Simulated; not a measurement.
# Li (Fm-3m): elastic constants by finite strains

Level of theory: r²SCAN, all-electron LAPW, scalar-relativistic.

Cell and atoms were relaxed beforehand by PAW with this functional.

The structure is one entry of a database and needn't be the stable phase.

Command:

```sh
dft run input.yaml --threads 1 --pin off --max-ram 2560MiB --backend cpu --events-out ev --progress --plain --runs-dir out
```

Input file:

```yaml
crystal:
  lattice:
    - [0.0, 2.18952738636, 2.18952738636]
    - [2.18952738636, 0.0, 2.18952738636]
    - [2.18952738636, 2.18952738636, 0.0]
  atoms:
    - { symbol: Li, position: [0.0, 0.0, 0.0] }
kpoints:
  mp_grid: { grid: [24, 24, 24] }
scf:
  occupations: { method: fermi_dirac, width: 0.1 }
hamiltonian:
  xc: r2scan
  pseudopotentials: { kind: all_electron, lapw: { basis_error: 0.001 } }
elastic:
  mode: relaxed_ion
  stencil: four_point
  amplitude: 0.005
```

Output (shortened where marked):

```
Warning: RAYON_NUM_THREADS=1 ignored (pool sized by the plan → 1); use --threads N
LAPW: plane waves up to 4.272 Å⁻¹, error target 1.0e-3 eV per atom; small_component_spin mean_spin; Li in spheres of 1.502 Å, 3 of its electrons in bands, Dirac shells [] (how accurate: ...
Engine: dft, aarch64-unknown-linux-gnu
Pseudopotentials: kind: all_electron
Pseudopotential: Li, LAPW, valence charge 3, lapw/all_electron/scalar/gaussian/Li, Koelling and Harmon's equation, gaussian nucleus
Functional definition: r2SCAN
  parameter k0 = 0.174
  parameter k1 = 0.065
  parameter a1 = 4.9479
  exchange = r2scan_x(k0 = k0, k1 = k1, a1 = a1)
  correlation = r2scan_c
Crystal: 1 atoms, lattice volume = 20.993 Å³
Basis set: ecut = 69.53078116132052 eV, 27 PW (Γ), exchange–correlation at level 3
Bands: 6, of which v1, the nominal top of the filled ones, is band 2 counted from 1 (1 counted from 0)
Symmetry: 48 space group operations
Space group: Fm-3m (ITA 225), of the structure as read, at distance tolerance 2.8e-5 Å
k-points: 413 of 13824
Non-local potential: Li, projectors of the file, none
Initial density: superposition of atomic densities (chi_scale 0.1, normalization cell)
Initial wavefunctions: plane waves of lowest kinetic energy (no species holds an atomic orbital)
Functional: x = r2scan, c = r2scan; τ floored in thin density (d = 2e-4 eV/Å³)
iter 1 solved again at ethr=3.56e-5 eV; its pass at ethr=1.00e-1 eV (dr2=1.07e-3 eV) is discarded
SCF iter   1: F=—  HF=-205.139670 eV  |F-HF|=—  |Δ(HF+E_count)|=         —  Δρ=2.16e-3  dr2=1.06e-3  dr2_τ=2.01e-4  ethr=3.56e-5  ⟨swp⟩=3.7  Hψ=19932  notcnv=0
preconditioner: auto → none  [metal: Δε(μ)=0.004 eV  Ē_g=11.168 eV  σ=0.100 eV  W_gap=0.01  n_scr=0 (ndim 8)  ℏωp=8.1 eV  f_vac=0.000  D(μ)=0.47/eV (n_scr^D=0)]
SCF iter   2: F=—  HF=-205.143109 eV  |F-HF|=—  |Δ(HF+E_count)|=   3.44e-3  Δρ=1.11e-3  dr2=2.75e-4  dr2_τ=5.65e-5  ethr=3.54e-5  ⟨swp⟩=2.0  Hψ=6910  notcnv=0
iter 3 solved again at ethr=5.82e-10 eV; its pass at ethr=9.17e-6 eV (dr2=1.74e-8 eV) is discarded
SCF iter   3: F=—  HF=-205.144657 eV  |F-HF|=—  |Δ(HF+E_count)|=   1.55e-3  Δρ=9.17e-6  dr2=1.48e-8  dr2_τ=2.93e-8  ethr=5.82e-10  ⟨swp⟩=3.4  Hψ=12583  notcnv=0
eigensolver tolerance schedule: the retry pair's looser diagonalisation over-reported the residual by 0.18 of it (diagonalisation noise at 0.18 of the residual, at the tolerance the schedule requests for it); recorded, not acted ...
SCF iter   4: F=—  HF=-205.144661 eV  |F-HF|=—  |Δ(HF+E_count)|=         —  Δρ=4.34e-6  dr2=3.43e-9  dr2_τ=2.57e-9  ethr=4.94e-10  ⟨swp⟩=2.7  Hψ=7211  notcnv=0
the basis was enlarged: its passes take 59.3 KiB over the memory plan, 1 of 1 planned eigensolver slots
SCF iter   5: F=—  HF=-205.144661 eV  |F-HF|=—  |Δ(HF+E_count)|=   5.27e-7  Δρ=8.50e-7  dr2=1.54e-10  dr2_τ=8.85e-11  ethr=1.14e-10  ⟨swp⟩=2.6  Hψ=7169  notcnv=0
SCF iter   6: F=—  HF=-205.144661 eV  |F-HF|=—  |Δ(HF+E_count)|=   1.82e-8  Δρ=1.28e-7  dr2=3.30e-12  dr2_τ=6.86e-13  ethr=5.12e-12  ⟨swp⟩=2.5  Hψ=7117  notcnv=0
SCF iter   7: F=-205.144661 eV  HF=-205.144661 eV  |F-HF|=3.95e-12  |Δ(HF+E_count)|=  2.48e-10  Δρ=8.60e-9  dr2=1.70e-14  dr2_τ=6.84e-15  ethr=1.00e-12  ⟨swp⟩=2.0  Hψ=6910  notcnv=0
[... 89 lines left out ...]
SCF iter   5: F=-205.144598 eV  HF=-205.144598 eV  |F-HF|=3.98e-13  |Δ(HF+E_count)|=  5.03e-12  Δρ=7.67e-10  dr2=1.07e-16  dr2_τ=4.49e-18  ethr=1.00e-12  ⟨swp⟩=2.0  Hψ=32824  notcnv=0
SCF 10 converged in 5 iterations: F = -205.144598 eV  dr2 = 1.07e-16
SCF converged after 2 iterations
Free energy (F): -205.144661 eV
Harris-Foulkes:  -205.144661 eV  (|F-HF|=4.09e-12)
Internal energy: -205.129603 eV  (E = F + TS)
E sigma→0 (E₀):  -205.137132 eV
Entropy (-TS):   -0.015058 eV (-15.058 meV/atom)
Fermi energy:    0.843771 eV
--- Per-component energies (eV) ---
  E_band       = -95.258700
  E_kinetic    = 203.649542
  E_xc         = -51.305987
  E_electrostatic = -357.473159  (all electrons and nuclei)
  E_smearing   = -0.015058  (= −TS)
  E_closure    = 0.000000  (closes the sum)
  Σ components = -205.144661   (vs F -205.144661, Δ=0.00e0)
  Basis errors (estimates in eV, not in F): energy 4.1e-4 per atom: plane waves 3.7e-4 (1.9e-4 summed), levels above the bands 7.8e-71, relativity 4.3e-10, radial functions 4.1e-5, core shells 0.0e0; eigenvalues (radial functions ...
--- Forces (eV/Å), atoms counted from 1 ---
  atom   1  Li     0.00000000    -0.00000000    -0.00000000
  max |Σ_I F_I| component: 3.39e-32 eV/Å
--- Stress (GPa, compression-positive) ---
        0.013912       0.000000      -0.000000
        0.000000       0.013912       0.000000
       -0.000000       0.000000       0.013912
  P = ⅓ Tr σ = 0.0139 GPa (0.139 kbar)
--- Elastic constants: 2 strain directions × 4 members + reference (group order 48) ---
  dense FFT box of the reference and of every strained cell: 10×10×10
  strains applied: 11, 23; error gains: componentwise 1.00 (the most a stress slope's error grows in a printed constant), spectral 1.73 (1 for all six strains in a standard setting)
  C = ∂σ_k/∂η_j (tension-positive GPa; Voigt order 11 22 33 23 13 12):
        15.164     11.870     11.870     -0.000      0.000     -0.000
        11.870     15.164     11.870      0.000     -0.000      0.000
        11.870     11.870     15.164      0.000     -0.000     -0.000
         0.000      0.000      0.000      9.611     -0.000     -0.000
        -0.000     -0.000      0.000      0.000      9.611      0.000
        -0.000      0.000     -0.000     -0.000     -0.000      9.611
  reference stress σ⁰ (GPa):     -0.014     -0.014     -0.014      0.000      0.000     -0.000
  no Pulay correction (none for the plane-wave cutoff is built on LAPW): the batch's stresses and constants are at fixed plane waves
  C* (energy form; C + prestress term) asymmetry max|C*_kj − C*_jk| = 1.776e-15 GPa — a small one proves nothing (zero by symmetry where the batch's group is 432, −43m or m−3m); a large one is finite-difference/SCF noise where ...
  moduli (Voigt/Reuss/Hill, GPa): K = 12.97/12.97/12.97   G = 6.43/3.28/4.85   E = 12.94   ν = 0.334
  mechanically stable: yes (min eigenvalue of sym C = 3.29 GPa)
  where every solve meets its electron count the energy-path curvature estimates C_jj along a normal strain and C_jj − ¼(σ⁰_aa + σ⁰_bb) along a shear (ab), closely only under elastic.basis: deformed
  strain η (Voigt 11):  stress-route row diagonal C_11 = 15.16 GPa, energy-path curvature d²(F+E_count)/dδ²/Ω₀ = 15.16 GPa
    cells at ±δ against ±2δ: C31 11.87 and 11.87 GPa, apart by 0.02 % of the column's largest entry
         δ    σ_11 (GPa)             F (eV)   n_scf  n_hpsi   n_pw
    -1.000e-2      -0.1668        -205.1445432       4  147476     34   relax 0 steps, max|allowed force component| 0.00e0 eV/Å
    -5.000e-3      -0.0900        -205.1446273       4  146827     34   relax 0 steps, max|allowed force component| 0.00e0 eV/Å
     5.000e-3       0.0616        -205.1446457       5  163513     34   relax 0 steps, max|allowed force component| 0.00e0 eV/Å
     1.000e-2       0.1366        -205.1445808       5  163869     34   relax 0 steps, max|allowed force component| 0.00e0 eV/Å
  strain η (Voigt 23):  stress-route row diagonal C_44 = 9.61 GPa, energy-path curvature d²(F+E_count)/dδ²/Ω₀ = 9.62 GPa
    cells at ±δ against ±2δ: C44 9.62 and 9.63 GPa, apart by 0.19 % of the column's largest entry
         δ    σ_23 (GPa)             F (eV)   n_scf  n_hpsi   n_pw
    -1.000e-2      -0.0963        -205.1445982       5  294469     34   relax 0 steps, max|allowed force component| 0.00e0 eV/Å
    -5.000e-3      -0.0481        -205.1446456       5  297248     34   relax 0 steps, max|allowed force component| 0.00e0 eV/Å
     5.000e-3       0.0481        -205.1446456       5  296182     34   relax 0 steps, max|allowed force component| 0.00e0 eV/Å
     1.000e-2       0.0963        -205.1445982       5  293998     34   relax 0 steps, max|allowed force component| 0.00e0 eV/Å
```

The run converged.

**Elastic constants**

Elastic constants of a crystal by Kohn-Sham DFT: slopes of the stress over finite engineering strains of the given cell, Voigt indices, Cartesian axes as in the input.

| Quantity | Value |
| --- | --- |
| Pressure at rest | 0.014 GPa |
| Least elastic eigenvalue | 3.29 GPa |
| Elastically stable | yes |

| index | elastic (GPa) |
| --- | --- |
| 11 | 15.16 |
| 12 | 11.87 |
| 44 | 9.61 |

**Elastic moduli**

Hill averages of a grain aggregate, Debye temperature from the mean sound speed over directions.

| Property | Result |
| --- | --- |
| Bulk modulus | 12.97 GPa |
| Shear modulus | 4.851 GPa |
| Young modulus | 12.94 GPa |
| Poisson ratio | 0.3337 |
| Bulk over shear modulus | 2.673 |
| Elastic anisotropy index | 4.807 |
| Least young modulus | 4.741 GPa |
| Largest young modulus | 23.12 GPa |
| Longitudinal sound speed | 5950 m/s |
| Transverse sound speed | 2973 m/s |
| Elastic debye temperature | 341.7 K |
| Linear compressibility (x, y, z) | 25.7, 25.7, 25.7 1/TPa |
| Zener ratio | 5.834 |
| Cauchy pressure | 2.26 GPa |

**Strained cells**

Stress of each strained cell less that at rest, tension positive.

```
strain component  strain  stress xx (GPa)  stress yy (GPa)  stress zz (GPa)  stress yz (GPa)  stress xz (GPa)  stress xy (GPa)  relaxation steps
              xx   -0.01          -0.1529          -0.1224          -0.1224                0                0                0                 0
              xx  -0.005          -0.0761          -0.0603          -0.0603                0                0                0                 0
              xx   0.005           0.0755           0.0584           0.0584                0                0                0                 0
              xx    0.01           0.1505           0.1151           0.1151                0                0                0                 0
              yz   -0.01           0.0018          -0.0012          -0.0012          -0.0964                0                0                 0
              yz  -0.005           0.0004          -0.0003          -0.0003          -0.0481                0                0                 0
              yz   0.005           0.0004          -0.0003          -0.0003           0.0481                0                0                 0
              yz    0.01           0.0018          -0.0012          -0.0012           0.0964                0                0                 0
```

Caveats: responses of metals move with mesh and smearing.

It took 90 s on 1 thread of Arm Neoverse V2, on a shared host, peak memory 0.44 GiB.
